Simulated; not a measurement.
## Field gradients of Hg₃Te₂Br₂ from run to run

Cell of run 1: a computed structure from the Materials Project (it need not be an observed phase), taken as it stands.

Space group I2_13 (No. 199); a = 9.7544 Å.

| site | Wyckoff | site symmetry | x | y | z |
| --- | --- | --- | --- | --- | --- |
| Hg | 12b | 2.. | 0.0000 | 0.7500 | 0.1929 |
| Te | 8a | .3. | 0.2253 | 0.7253 | 0.7747 |
| Br | 8a | .3. | 0.9878 | 0.4878 | 0.0122 |

One atom of each set is listed; the run and its k-mesh use a cell of 14 atoms with edges of 8.45, 8.45, 8.45 Å.

All runs are DFT with the program (plane waves and PAW, scalar-relativistic unless spin–orbit coupling is named, Γ-centred meshes, Fermi–Dirac smearing where given) in this cell.

Run 1: PBE, gradients read without the response of the cores, atoms as given; 420 eV, 4×4×4 k-points, smearing 0.02 eV.
Run 2: r2SCAN, gradients read without the response of the cores, atoms as given; 500 eV, 4×4×4 k-points, smearing 0.02 eV.
Run 3: PBE with spin–orbit coupling, gradients read without the response of the cores, atoms as given; 420 eV, 4×4×4 k-points, smearing 0.02 eV.

```
run   Hg V_zz (η)    Te V_zz (η)   Br V_zz (η)
  1  -43.7 (0.18)  -12.49 (0.00)  -9.90 (0.00)
  2  -50.6 (0.15)  -13.05 (0.00)  -9.16 (0.00)
  3             ?              ?             ?
```

V_zz in 10²¹ V/m².

**Question.** Estimate the row of run 3.

**Answer.** Hg: -43.1 (0.18); Te: -12.80 (0.00); Br: -10.27 (0.00). It lies nearest to run 1, from whose tensors on these sites it differs by 0.63 at most (largest principal value of the difference, on Hg). Taken one at a time, the functional (r2SCAN with its higher cutoff) moves the tensors on these sites by up to 6.82 (largest principal value of the change, on Hg), spin–orbit coupling by 0.63 (Hg).

Time and hardware: 3 timed runs behind this (inputs of 14 atoms) took 31 s to 5.1 min of wall time each, on one thread of Intel Xeon 6975P-C (Granite Rapids). Launch command: `dft run input.yaml --threads 1 --pin off --max-ram 3072MiB --backend cpu --events-out ev --progress --plain --runs-dir out`. The hosts were shared, so the times are rough. The program was a development build.
